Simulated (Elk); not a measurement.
# AlAs (F-43m) in Elk: further runs

The runs below take AlAs through equation of state, with LDA.

Everything below comes from runs of Elk 11.2.3 (patched build). Logs are shortened: lines on timing, memory, paths and dates and some standing lists are left out, and cuts for length are marked.

**1. The crystal as given**

The structure is cubic, space group F-43m (No. 216). Conventional cell: a = 5.661 Å, b = 5.661 Å, c = 5.661 Å, α = 90.00°, β = 90.00°, γ = 90.00°. As (site symmetry -43m) is surrounded by 4 Al at 2.45 Å. Around Al (site symmetry -43m) lie 4 As at 2.45 Å.

**2. Equation of state, LDA, 21.31 Å³/atom (volume scaled by 0.94)**

File elk.in:

```
tasks
  0

xctype
  3

rgkmax
  10.0

gmaxvr
  20.0

lmaxapw
  10

lmaxo
  8

nrmtscf
  1.5

nxlo
  2

lorbcnd
  .true.

nempty
  8

epspot
  1e-06

epsengy
  1e-05

maxscl
  120

stype
  3

swidth
  0.001837466

tforce
  .true.

sppath
  './'

avec
  0.00000000000 5.23949343429 5.23949343429
  5.23949343429 0.00000000000 5.23949343429
  5.23949343429 5.23949343429 0.00000000000

atoms
  2
  'As.in'
  1
  0.7500000000 0.7500000000 0.7500000000   0.000 0.000 0.000
  'Al.in'
  1
  0.0000000000 0.0000000000 0.0000000000   0.000 0.000 0.000

ngridk
  8 8 8
```

File As.in:

```
 'As'                                       : spsymb
 'arsenic'                                  : spname
  -33.0000                                  : spzn
   136573.7220                              : spmass
  0.348155E-06    2.2600    44.7786    500    : rminsp, rmt, rmaxsp, nrmt
  12                                        : nstsp
   1   0   1   2.00000  T                   : nsp, lsp, ksp, occsp, spcore
   2   0   1   2.00000  T
   2   1   1   2.00000  T
   2   1   2   4.00000  T
   3   0   1   2.00000  T
   3   1   1   2.00000  T
   3   1   2   4.00000  T
   3   2   2   4.00000  F
   3   2   3   6.00000  F
   4   0   1   2.00000  F
   4   1   1   1.00000  F
   4   1   2   2.00000  F
   1                                        : apword
    0.1500   0  F                           : apwe0, apwdm, apwve
   0                                        : nlx
   5                                        : nlorb
   0   2                                    : lorbl, lorbord
    0.1500   0  F                           : lorbe0, lorbdm, lorbve
    0.1500   1  F
   1   2                                    : lorbl, lorbord
    0.1500   0  F                           : lorbe0, lorbdm, lorbve
    0.1500   1  F
   2   2                                    : lorbl, lorbord
    0.1500   0  F                           : lorbe0, lorbdm, lorbve
    0.1500   1  F
   2   2                                    : lorbl, lorbord
    0.1500   0  F                           : lorbe0, lorbdm, lorbve
   -1.4917   0  T
   0   2                                    : lorbl, lorbord
    0.1500   0  F                           : lorbe0, lorbdm, lorbve
   -0.5401   0  T
```

File Al.in:

```
 'Al'                                       : spsymb
 'aluminium'                                : spname
  -13.0000                                  : spzn
   49184.33496                              : spmass
  0.554700E-06    2.0700    55.3437    400    : rminsp, rmt, rmaxsp, nrmt
   6                                        : nstsp
   1   0   1   2.00000  T                   : nsp, lsp, ksp, occsp, spcore
   2   0   1   2.00000  T
   2   1   1   2.00000  F
   2   1   2   4.00000  F
   3   0   1   2.00000  F
   3   1   1   1.00000  F
   1                                        : apword
    0.1500   0  F                           : apwe0, apwdm, apwve
   0                                        : nlx
  4    : nlorb
   0   2                                    : lorbl, lorbord
    0.1500   0  F                           : lorbe0, lorbdm, lorbve
    0.1500   1  F
   1   2                                    : lorbl, lorbord
    0.1500   0  F                           : lorbe0, lorbdm, lorbve
    0.1500   1  F
   1   2                                    : lorbl, lorbord
    0.1500   0  F                           : lorbe0, lorbdm, lorbve
   -2.5562   0  T
   2   2
    0.3000   0  F
    0.3000   1  F
```

Potentials or basis: APW+lo converged.

On the command line:

```bash
$ OMP_NUM_THREADS=2 elk
```

INFO.OUT:

```text
┌─────────────────────────┐
│ Elk code version 11.2.3 │
└─────────────────────────┘

All units are atomic (Hartree, Bohr, etc.)

┌─────────────────────────────────────────────────┐
│ Ground-state run starting from atomic densities │
└─────────────────────────────────────────────────┘

Lattice vectors :
   0.000000000       5.239493434       5.239493434
   5.239493434       0.000000000       5.239493434
   5.239493434       5.239493434       0.000000000

Reciprocal lattice vectors :
 -0.5995985476      0.5995985476      0.5995985476
  0.5995985476     -0.5995985476      0.5995985476
  0.5995985476      0.5995985476     -0.5995985476

Unit cell volume      :    287.6722016
Brillouin zone volume :   0.8622668859

Muffin-tin inner radius fraction :   0.1000000000E-01

Nuclei treated as point charges

Species : 1 (As)
 parameters loaded from : As.in
 name : arsenic
 nuclear charge    :   -33.00000000
 electronic charge :    33.00000000
 atomic mass :    136573.7220
 muffin-tin radius :    2.260000000
 number of radial points in muffin-tin :    749
 inner part over the whole radius :   0.9801540994E-02
 number on inner part of muffin-tin    :    534
 approximate nuclear radius :   0.7712558785E-04
 number of mesh points to nuclear radius :    271
 atomic positions (lattice), magnetic fields (Cartesian) :
  1 :   0.00000000  0.00000000  0.00000000    0.00000000  0.00000000  0.00000000

Species : 2 (Al)
 parameters loaded from : Al.in
 name : aluminium
 nuclear charge    :   -13.00000000
 electronic charge :    13.00000000
 atomic mass :    49184.33496
 muffin-tin radius :    2.070000000
 number of radial points in muffin-tin :    597
 inner part over the whole radius :   0.9907836805E-02
 number on inner part of muffin-tin    :    420
 approximate nuclear radius :   0.5839653600E-04
 number of mesh points to nuclear radius :    195
 atomic positions (lattice), magnetic fields (Cartesian) :
  1 :   0.25000000  0.25000000  0.25000000    0.00000000  0.00000000  0.00000000

Total number of atoms per unit cell :    2
Total muffin-tin volume :    85.50543516
 ratio of muffin-tin to unit cell volume :   0.2972321784

Spin treatment :
 spin-unpolarised

Number of Bravais lattice symmetries :   48
Number of crystal symmetries         :   24
Crystal has no inversion symmetry
Complex Hermitian eigensolver will be used

k-point grid :      8     8     8
k-point offset :    0.000000000       0.000000000       0.000000000
k-point set is reduced with full crystal symmetry group
[... 91 lines left out ...]
   atom 1                    :    11.01028566     (  0.1029608536E-02)
 total in muffin-tins        :    42.53261033
 total calculated charge     :    45.99865823
 total charge                :    46.00000000
 error                       :   0.1341765225E-02

┌─────────────────┐
│ Loop number : 2 │
└─────────────────┘

Energies :
 Fermi                       :     0.11441551286666
 sum of occupied eigenvalues :     -1436.9086920820
 electron kinetic            :      2549.7900353833
 core electron kinetic       :      2304.9219068049
 Coulomb                     :     -4951.9164921371
 Coulomb potential           :     -3851.2305513772
 nuclear-nuclear             :     -308.03634132219
 electron-nuclear            :     -5441.6488864605
 Madelung                    :     -3026.3012164485
 xc potential                :     -135.46817608805
 exchange                    :     -94.606390960048
 correlation                 :     -3.9693205991538
 electron entropic           :    -0.65839548425899E-11
 total energy                :     -2500.7021683130
[... 9 lines left out ...]
Charges :
 core                        :    22.00000000
 valence                     :    24.00000000
 interstitial                :    3.469400098
 muffin-tins (core leakage)
  species : 1 (As)
   atom 1                    :    31.51926815     (  0.3541791112E-03)
  species : 2 (Al)
   atom 1                    :    11.01133175     (  0.1029090001E-02)
 total in muffin-tins        :    42.53059990
 total calculated charge     :    45.99865863
 total charge                :    46.00000000
 error                       :   0.1341374199E-02

RMS change in Kohn-Sham potential (target) :   0.7157462392E-01 (  0.1000000000E-05)
Absolute change in total energy (target)   :   0.3759830020     (  0.1000000000E-04)

[... 13 loops left out; their totals and residuals stand in TOTENERGY.OUT and RMSDVS.OUT ...]

┌──────────────────┐
│ Loop number : 16 │
└──────────────────┘

Energies :
 Fermi                       :     0.19936672959586
 sum of occupied eigenvalues :     -1432.7094214138
 electron kinetic            :      2550.2726763254
 core electron kinetic       :      2305.3036799404
 Coulomb                     :     -4951.7614276918
 Coulomb potential           :     -3852.5261057988
 nuclear-nuclear             :     -308.03634132219
 electron-nuclear            :     -5440.1330529746
 Madelung                    :     -3025.4983747924
 xc potential                :     -130.45599194039
 exchange                    :     -94.569476122174
 correlation                 :     -3.9668387864076
 electron entropic           :    -0.27350113216983E-08
 total energy                :     -2500.0250662778
[... 9 lines left out ...]
Charges :
 core                        :    22.00000000
 valence                     :    24.00000000
 interstitial                :    3.597613796
 muffin-tins (core leakage)
  species : 1 (As)
   atom 1                    :    31.34281751     (  0.3491507074E-03)
  species : 2 (Al)
   atom 1                    :    11.05956869     (  0.9916188189E-03)
 total in muffin-tins        :    42.40238620
 total calculated charge     :    45.99869454
 total charge                :    46.00000000
 error                       :   0.1305462565E-02

RMS change in Kohn-Sham potential (target) :   0.4505903456E-08 (  0.1000000000E-05)
Absolute change in total energy (target)   :   0.2526623575E-05 (  0.1000000000E-04)

Convergence targets achieved

┌──────────────────┐
│ Loop number : 17 │
└──────────────────┘

Energies :
 Fermi                       :     0.19936672602209
 sum of occupied eigenvalues :     -1432.7094217854
 electron kinetic            :      2550.2726758471
 core electron kinetic       :      2305.3036796863
 Coulomb                     :     -4951.7614275591
 Coulomb potential           :     -3852.5261056648
 nuclear-nuclear             :     -308.03634132219
 electron-nuclear            :     -5440.1330528716
 Madelung                    :     -3025.4983747268
 xc potential                :     -130.45599196774
 exchange                    :     -94.569476121807
 correlation                 :     -3.9668387865787
 electron entropic           :    -0.27350103232685E-08
 total energy                :     -2500.0250666231
[... 9 lines left out ...]
Charges :
 core                        :    22.00000000
 valence                     :    24.00000000
 interstitial                :    3.597613791
 muffin-tins (core leakage)
  species : 1 (As)
   atom 1                    :    31.34281751     (  0.3491507025E-03)
  species : 2 (Al)
   atom 1                    :    11.05956870     (  0.9916188092E-03)
 total in muffin-tins        :    42.40238621
 total calculated charge     :    45.99869454
 total charge                :    46.00000000
 error                       :   0.1305462549E-02

┌──────────────────────────────┐
│ Self-consistent loop stopped │
└──────────────────────────────┘

Warning : core states of species 1 leak from the muffin-tin :   0.3491507025E-03

Warning : core states of species 2 leak from the muffin-tin :   0.9916188092E-03

Wrote STATE.OUT

Forces :
 species :    1 (As)
  atom :    1
   Hellmann-Feynman          :    -0.00000000    0.00000000    0.00000000
   IBS                       :     0.00000000   -0.00000000   -0.00000000
   total force               :    -0.00000000    0.00000000   -0.00000000
   total magnitude           :     0.00000000
 species :    2 (Al)
  atom :    1
   Hellmann-Feynman          :     0.00000000    0.00000000    0.00000000
   IBS                       :     0.00000000   -0.00000000    0.00000000
   total force               :     0.00000000   -0.00000000    0.00000000
   total magnitude           :     0.00000000
```

Wall time 2.3 min (2 threads of Arm Neoverse V2, shared host); peak memory 0.21 GiB.

What came out:

```
Free energy            : -68029.1477 eV
Band gap on the k mesh : 1.24 eV, indirect (least direct gap 2.34 eV)
```

Caveat: some core charge leaks from the spheres.

**3. Equation of state, LDA, 21.77 Å³/atom (volume scaled by 0.96)**

elk.in: that of step 2 with these lines changed.

```diff
@@ -52,5 +52,5 @@
 avec
-  0.00000000000 5.23949343429 5.23949343429
-  5.23949343429 0.00000000000 5.23949343429
-  5.23949343429 5.23949343429 0.00000000000
+  0.00000000000 5.27639249116 5.27639249116
+  5.27639249116 0.00000000000 5.27639249116
+  5.27639249116 5.27639249116 0.00000000000
```

As.in is that of step 2.

Al.in is that of step 2.

Potentials or basis: APW+lo converged.

On the command line:

```bash
$ OMP_NUM_THREADS=2 elk
```

Run time: 2.5 min. Hardware: 2 threads of Arm Neoverse V2, shared host; peak memory 0.21 GiB.

The run converged. Its results:

| Quantity | Value |
| --- | --- |
| Free energy | -68029.1636 eV |
| Band gap on the k mesh | 1.28 eV, indirect (least direct gap 2.17 eV) |

Caveat: some core charge leaks from the spheres.

**4. Equation of state, LDA, 22.22 Å³/atom (volume scaled by 0.98)**

elk.in: that of step 3 with these lines changed.

```diff
@@ -52,5 +52,5 @@
 avec
-  0.00000000000 5.27639249116 5.27639249116
-  5.27639249116 0.00000000000 5.27639249116
-  5.27639249116 5.27639249116 0.00000000000
+  0.00000000000 5.31278255483 5.31278255483
+  5.31278255483 0.00000000000 5.31278255483
+  5.31278255483 5.31278255483 0.00000000000
```

As.in is that of step 3.

Al.in is that of step 3.

On the command line:

```bash
$ OMP_NUM_THREADS=2 elk
```

Run time: 2.6 min. Hardware: 2 threads of Arm Neoverse V2, shared host; peak memory 0.21 GiB.

It converged, with:

| Property | Result |
| --- | --- |
| Free energy | -68029.1697 eV |
| Band gap on the k mesh | 1.32 eV, indirect (least direct gap 2.00 eV) |

Caveat: some core charge leaks from the spheres.

**5. Equation of state, LDA, 22.67 Å³/atom**

elk.in: that of step 4 with these lines changed.

```diff
@@ -52,5 +52,5 @@
 avec
-  0.00000000000 5.31278255483 5.31278255483
-  5.31278255483 0.00000000000 5.31278255483
-  5.31278255483 5.31278255483 0.00000000000
+  0.00000000000 5.34868082314 5.34868082314
+  5.34868082314 0.00000000000 5.34868082314
+  5.34868082314 5.34868082314 0.00000000000
```

As.in is that of step 4.

Al.in is that of step 4.

On the command line:

```bash
$ OMP_NUM_THREADS=2 elk
```

Wall time 2.6 min (2 threads of Arm Neoverse V2, shared host); peak memory 0.22 GiB.

The run converged. Its results:

| Item | Value |
| --- | --- |
| Free energy | -68029.1669 eV |
| Band gap on the k mesh | 1.35 eV, indirect (least direct gap 1.84 eV) |

Caveat: some core charge leaks from the spheres.

**6. Equation of state, LDA, 23.13 Å³/atom (volume scaled by 1.02)**

elk.in: that of step 5 with these lines changed.

```diff
@@ -52,5 +52,5 @@
 avec
-  0.00000000000 5.34868082314 5.34868082314
-  5.34868082314 0.00000000000 5.34868082314
-  5.34868082314 5.34868082314 0.00000000000
+  0.00000000000 5.38410358269 5.38410358269
+  5.38410358269 0.00000000000 5.38410358269
+  5.38410358269 5.38410358269 0.00000000000
```

As.in is that of step 5.

Al.in is that of step 5.

Potentials or basis: APW+lo converged.

On the command line:

```bash
$ OMP_NUM_THREADS=2 elk
```

Wall time 2.6 min (2 threads of Arm Neoverse V2, shared host); peak memory 0.22 GiB.

It converged, with:

```yaml
Free_energy: -68029.1562 eV
Band_gap_on_the_k_mesh: 1.38 eV, indirect (least direct gap 1.69 eV)
```

Caveat: some core charge leaks from the spheres.

**7. Equation of state, LDA, 23.58 Å³/atom (volume scaled by 1.04)**

elk.in: that of step 6 with these lines changed.

```diff
@@ -52,5 +52,5 @@
 avec
-  0.00000000000 5.38410358269 5.38410358269
-  5.38410358269 0.00000000000 5.38410358269
-  5.38410358269 5.38410358269 0.00000000000
+  0.00000000000 5.41906627405 5.41906627405
+  5.41906627405 0.00000000000 5.41906627405
+  5.41906627405 5.41906627405 0.00000000000
```

As.in is that of step 6.

Al.in is that of step 6.

On the command line:

```bash
$ OMP_NUM_THREADS=2 elk
```

It took 2.6 min on 2 threads of Arm Neoverse V2, shared host; peak memory 0.22 GiB.

The run converged. Its results:

```
Free energy            : -68029.1383 eV
Band gap on the k mesh : 1.41 eV, indirect (least direct gap 1.54 eV)
```

Caveat: some core charge leaks from the spheres.

**8. Equation of state, LDA, 24.04 Å³/atom (volume scaled by 1.06)**

elk.in: that of step 7 with these lines changed.

```diff
@@ -52,5 +52,5 @@
 avec
-  0.00000000000 5.41906627405 5.41906627405
-  5.41906627405 0.00000000000 5.41906627405
-  5.41906627405 5.41906627405 0.00000000000
+  0.00000000000 5.45358355035 5.45358355035
+  5.45358355035 0.00000000000 5.45358355035
+  5.45358355035 5.45358355035 0.00000000000
```

As.in is that of step 7.

Al.in is that of step 7.

On the command line:

```bash
$ OMP_NUM_THREADS=2 elk
```

Wall time 2.7 min (2 threads of Arm Neoverse V2, shared host); peak memory 0.23 GiB.

Results (log left out):

| Quantity | Value |
| --- | --- |
| Free energy | -68029.1141 eV |
| Band gap on the k mesh | 1.40 eV, direct |

Caveat: some core charge leaks from the spheres.

**9. Equation of state, LDA**

Potentials or basis: APW+lo converged.

No new run: the results of the series are fitted here.

What came out:

| Item | Value |
| --- | --- |
| Equilibrium volume | 22.30 Å³/atom |
| Bulk modulus | 75 GPa |
| Pressure derivative of the bulk modulus | 4.3 |

Energy against volume, from the lowest point:
| volume (Å³/atom) | energy (meV/atom) |
| --- | --- |
| 21.314 | 11.00 |
| 21.768 | 3.04 |
| 22.221 | 0.00 |
| 22.675 | 1.39 |
| 23.128 | 6.75 |
| 23.582 | 15.69 |
| 24.035 | 27.82 |

LDA usually gives volumes a few per cent too small. Zero-point motion and thermal expansion aren't in these numbers.
